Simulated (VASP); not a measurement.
# In5AgSe8 (P-42m) in VASP: single point with PBE

Aim: the single point of In5AgSe8 with PBE.

All numbers are computed with VASP 6.6.1; they aren't measurements. Logs are shortened: lines on timing, memory, paths and dates and some standing lists are left out, and cuts for length are marked.

## (1) Starting point

It takes space group P-42m (No. 111, tetragonal). The conventional cell has a = 5.905 Å, b = 5.905 Å, c = 12.078 Å, α = 90.00°, β = 90.00°, γ = 90.00°. Around In (site symmetry 2) lie 4 Se at 2.60 to 2.70 Å. In (site symmetry -42m) has 4 Se at 2.64 Å as nearest neighbours. Ag (site symmetry -42m) has 4 Se at 2.68 Å as nearest neighbours. Se (site symmetry m) has 3 In at 2.64 to 2.70 Å as nearest neighbours. Around Se (site symmetry m) lie 2 In at 2.60 Å and 1 Ag at 2.68 Å.

## (2) Single point, PBE

INCAR

```
  ALGO = Fast
  EDIFF = 1E-7
  ENCUT = 520
  GGA = PE
  ISIF = 2
  ISMEAR = 0
  LASPH = True
  LCHARG = False
  LREAL = False
  LWAVE = False
  NBANDS = 75
  NELM = 100
  PREC = Accurate
  SIGMA = 0.1
```

KPOINTS

```
k-points
0
Gamma
  4 4 2
```

POSCAR

```
In5AgSe8
1.0
    5.9049188671      0.0000000000      0.0000000000
    0.0000000000      5.9049188671      0.0000000000
    0.0000000000      0.0000000000     12.0783839437
In Ag Se
5 1 8
Direct
    0.0000000000      0.5000000000      0.2534868087
    0.5000000000      0.0000000000      0.7465131913
    0.0000000000      0.5000000000      0.7465131913
    0.5000000000      0.0000000000      0.2534868087
    0.5000000000      0.5000000000      0.0000000000
    0.0000000000      0.0000000000      0.5000000000
    0.2285391412      0.2285391412      0.1127753399
    0.2285391412      0.7714608588      0.8872246601
    0.7714608588      0.7714608588      0.1127753399
    0.7714608588      0.2285391412      0.8872246601
    0.7294767252      0.7294767252      0.6191473479
    0.7294767252      0.2705232748      0.3808526521
    0.2705232748      0.2705232748      0.6191473479
    0.2705232748      0.7294767252      0.3808526521
```

Potentials or basis: VASP PAW PBE potentials, release 64 (In_d, Ag, Se).

On the command line:

```console
> cat potpaw_PBE.64/In_d/POTCAR potpaw_PBE.64/Ag/POTCAR potpaw_PBE.64/Se/POTCAR > POTCAR
> mpirun -np 1 vasp_std > vasp.out
```

OUTCAR:

```text
EDIFF = 1E-7
   ENCUT = 520
   GGA = PE
   ISIF = 2
   ISMEAR = 0
   LASPH = True
   LREAL = False
   NELM = 100
   PREC = Accurate

 ion  position               nearest neighbor table
   1  0.000  0.500  0.253-  12 2.60  14 2.60   7 2.70   9 2.70
   2  0.500  0.000  0.747-  11 2.60  13 2.60   8 2.70  10 2.70
   3  0.000  0.500  0.747-  11 2.60  13 2.60   8 2.70  10 2.70
   4  0.500  0.000  0.253-  12 2.60  14 2.60   7 2.70   9 2.70
   5  0.500  0.500  0.000-   7 2.64   8 2.64   9 2.64  10 2.64
   6  0.000  0.000  0.500-  11 2.68  12 2.68  13 2.68  14 2.68
   7  0.229  0.229  0.113-   5 2.64   4 2.70   1 2.70
   8  0.229  0.771  0.887-   5 2.64   3 2.70   2 2.70
   9  0.771  0.771  0.113-   5 2.64   4 2.70   1 2.70
  10  0.771  0.229  0.887-   5 2.64   3 2.70   2 2.70
  11  0.729  0.729  0.619-   2 2.60   3 2.60   6 2.68
  12  0.729  0.271  0.381-   1 2.60   4 2.60   6 2.68
  13  0.271  0.271  0.619-   2 2.60   3 2.60   6 2.68
  14  0.271  0.729  0.381-   1 2.60   4 2.60   6 2.68

  LATTYP: Found a simple tetragonal cell.
 ALAT       =     5.9049188671
 C/A-ratio  =     2.0454783911

  Lattice vectors:

 A1 = (   5.9049188671,   0.0000000000,   0.0000000000)
 A2 = (   0.0000000000,   5.9049188671,   0.0000000000)
 A3 = (   0.0000000000,   0.0000000000,  12.0783839437)

Analysis of symmetry for initial positions (statically):
=====================================================================
 Subroutine PRICEL returns:
 Original cell was already a primitive cell.

 Routine SETGRP: Setting up the symmetry group for a
 simple tetragonal supercell.

 Subroutine GETGRP returns: Found  8 space group operations
 (whereof  8 operations were pure point group operations)
 out of a pool of 16 trial point group operations.

The static configuration has the point symmetry D_2d.

Analysis of symmetry for dynamics (positions and initial velocities):
=====================================================================
 Subroutine PRICEL returns:
 Original cell was already a primitive cell.

 Routine SETGRP: Setting up the symmetry group for a
 simple tetragonal supercell.

 Subroutine GETGRP returns: Found  8 space group operations
[... 125 lines left out ...]
   NELECT =     124.0000    total number of electrons
   NUPDOWN=      -1.0000    fix difference up-down
   EMIN   =  10.00;   EMAX   =-10.00  energy-range for DOS
   EFERMI =   0.00;   METHOD = LEGACY
   ISMEAR =     0;   SIGMA  =   0.10  broadening in eV -4-tet -1-fermi 0-gaus
   EFERMI_NEDOS =   21; number of points for ismear=-14 and -15
   IALGO  =     68    algorithm
   IMIX   =      4    mixing-type and parameters
     AMIX     =   0.40;   BMIX     =  1.00
     AMIX_MAG =   1.60;   BMIX_MAG =  1.00
  volume/ion in A,a.u.               =      30.08       203.00
  Fermi-wavevector in a.u.,A,eV,Ry     =   1.089105  2.058110 16.138552  1.186150
  Thomas-Fermi vector in A             =   2.225301
   LORBIT       =      0    0 simple, 1 ext, 2 COOP (PROOUT), +10 PAW based schemes
   GGA     = PE    functional components
   LHFCALC =     F    Hartree Fock is set to
   AEXX    =    0.0000 exact exchange contribution
   IVDW    =     0    specifies the selected vdW correction
   LEPSILON=     F    determine dielectric tensor
   LRPA    =     F    only Hartree local field effects (RPA)
 non-spin polarized calculation
 RMM-DIIS sequential band-by-band and
 Gauss-broadening in eV      SIGMA  =   0.10
  energy-cutoff  :      520.00
  volume of cell :      421.15
 maximum number of plane-waves:     11400
 NGX is ok and might be reduce to    48
   NGX = 21   NGY = 21   NGZ = 45

 number of electron     123.9999999 magnetization

 Free energy of the ion-electron system (eV)
  ---------------------------------------------------
  ext. energy  EPLUGINS =         0.00000000
  ---------------------------------------------------
  free energy    TOTEN  =       -50.54396101 eV

  energy without entropy =      -50.54255332  energy(sigma->0) =      -50.54325716

 E-fermi :   3.2162     XC(G=0):  -8.6649

 val. band max:        3.0731051442   @ k =   0.5000   0.5000   0.5000
 cond. band min:       3.3205383738   @ k =   0.0000   0.0000   0.0000
 fundamental gap:      0.2474332296
 Fermi energy:         3.2162217667

 k-point     1 :       0.0000    0.0000    0.0000
  band No.  band energies     occupation
      1     -11.8603      2.00000
      2     -11.8400      2.00000
      3     -11.8400      2.00000
      4     -11.6318      2.00000
      5     -11.6317      2.00000
      6     -11.6057      2.00000
[... 913 lines left out ...]
     73       7.8220      0.00000
     74       7.8934      0.00000
 [bands above 74 left out]

------------------------ aborting loop because EDIFF is reached ----------------------------------------

  FORCE on cell =-STRESS in cart. coord.  units (eV):
  Direction    XX          YY          ZZ          XY          YZ          ZX
  --------------------------------------------------------------------------------------
  -------------------------------------------------------------------------------------
  Total        0.1016817      0.1016817      0.1895150      0.0000000      0.0000000      0.0000000
  in kB        0.3868269      0.3868269      0.7209706      0.0000000      0.0000000      0.0000000
  external PRESSURE =       0.4982081 kB  Pullay stress =       0.0000000 kB

 VOLUME and BASIS-vectors are now :
 -----------------------------------------------------------------------------
  energy-cutoff  :      520.00
  volume of cell :      421.15
      direct lattice vectors                 reciprocal lattice vectors
     5.904918867  0.000000000  0.000000000     0.169350337  0.000000000  0.000000000
     0.000000000  5.904918867  0.000000000     0.000000000  0.169350337  0.000000000
     0.000000000  0.000000000 12.078383944     0.000000000  0.000000000  0.082792533

 POSITION                                       TOTAL-FORCE (eV/Angst)
 -----------------------------------------------------------------------------------
      0.00000      2.95246      3.06171         0.000000      0.000000      0.017823
      2.95246      0.00000      9.01667         0.000000      0.000000     -0.017823
      0.00000      2.95246      9.01667         0.000000      0.000000     -0.017823
      2.95246      0.00000      3.06171         0.000000     -0.000000      0.017823
      2.95246      2.95246      0.00000         0.000000      0.000000      0.000000
      0.00000      0.00000      6.03919         0.000000      0.000000      0.000000
      1.34951      1.34951      1.36214        -0.024308     -0.024308     -0.015503
      1.34951      4.55541     10.71624        -0.024308      0.024308      0.015503
      4.55541      4.55541      1.36214         0.024308      0.024308     -0.015503
      4.55541      1.34951     10.71624         0.024308     -0.024308      0.015503
      4.30750      4.30750      7.47830         0.007340      0.007340      0.013278
      4.30750      1.59742      4.60008         0.007340     -0.007340     -0.013278
      1.59742      1.59742      7.47830        -0.007340     -0.007340      0.013278
      1.59742      4.30750      4.60008        -0.007340      0.007340     -0.013278
 -----------------------------------------------------------------------------------
    total drift:                               -0.000000     -0.000000      0.000000

  FREE ENERGIE OF THE ION-ELECTRON SYSTEM (eV)
  ---------------------------------------------------
  free  energy   TOTEN  =       -50.5439610067 eV

  energy  without entropy=      -50.5425533186  energy(sigma->0) =      -50.54325716
```

OSZICAR:

```text
N       E                     dE             d eps       ncg     rms          rms(c)
DAV:   1     0.128486100341E+04    0.12849E+04   -0.52957E+04  1800   0.172E+03
DAV:   2     0.172619464447E+03   -0.11122E+04   -0.10786E+04  1840   0.445E+02
DAV:   3    -0.352398660473E+02   -0.20786E+03   -0.19906E+03  2080   0.200E+02
[... 15 lines left out ...]
RMM:  19    -0.505439617039E+02    0.32199E-05   -0.35157E-06  2122   0.693E-03    0.220E-02
RMM:  20    -0.505439618044E+02   -0.10057E-06   -0.11634E-06  1889   0.355E-03    0.272E-02
RMM:  21    -0.505439615611E+02    0.24333E-06   -0.38066E-07  1827   0.267E-03    0.217E-02
RMM:  22    -0.505439610462E+02    0.51489E-06   -0.36124E-07  1539   0.306E-03    0.703E-03
RMM:  23    -0.505439610067E+02    0.39534E-07   -0.32470E-07  1506   0.247E-03
   1 F= -.50543961E+02 E0= -.50543257E+02  d E =-.140769E-02
```

stdout:

```text
POSCAR found type information on POSCAR InAgSe
 POSCAR found :  3 types and      14 ions
 scaLAPACK will be used
 LDA part: xc-table for (Slater+PW92), standard interpolation
 POSCAR, INCAR and KPOINTS ok, starting setup
 FFT: planning ... GRIDC
 FFT: planning ... GRID_SOFT
 FFT: planning ... GRID
 WAVECAR not read
 entering main loop
```

Run time: 9.5 min. Hardware: 1 thread of Intel Xeon Platinum 8488C (Sapphire Rapids), shared host; peak memory 0.65 GiB.

What came out:

- Free energy: -50.5440 eV
- Pressure: 0.0 GPa
- Largest force: 0.038 eV/Å
- Band gap on the k mesh: 0.25 eV, indirect (least direct gap 0.35 eV)

Forces in eV/Å, atoms in the order of the input:
```
In   0.000  0.000  0.018
In   0.000  0.000 -0.018
In   0.000  0.000 -0.018
In   0.000  0.000  0.018
In   0.000  0.000  0.000
Ag   0.000  0.000  0.000
Se  -0.024 -0.024 -0.016
Se  -0.024  0.024  0.016
Se   0.024  0.024 -0.016
Se   0.024 -0.024  0.016
Se   0.007  0.007  0.013
Se   0.007 -0.007 -0.013
Se  -0.007 -0.007  0.013
Se  -0.007  0.007 -0.013
```

Levels at points of the mesh, in eV from the valence-band top:
```tsv
k point	band 59	band 60	band 61	band 62	band 63	band 64	band 65	band 66
(0.00, 0.00, 0.00)	-1.25	-0.47	-0.10	-0.10	0.25	1.65	1.75	2.10
(0.50, 0.00, 0.00)	-1.14	-0.80	-0.73	-0.53	1.97	2.29	2.42	2.43
(0.50, 0.50, 0.00)	-1.04	-0.65	-0.03	-0.03	1.00	1.00	1.22	2.23
(0.00, 0.00, 0.50)	-1.10	-1.01	-0.17	-0.17	1.13	1.24	1.87	2.17
(0.50, 0.00, 0.50)	-1.08	-0.94	-0.76	-0.62	2.05	2.30	2.31	2.49
(0.50, 0.50, 0.50)	-1.30	-0.98	0.00	0.00	1.40	1.55	1.55	1.70
```

Caveat: spin-orbit coupling is left out, which moves the levels of the heavy elements. As with any semilocal functional, this PBE gap is likely too small.
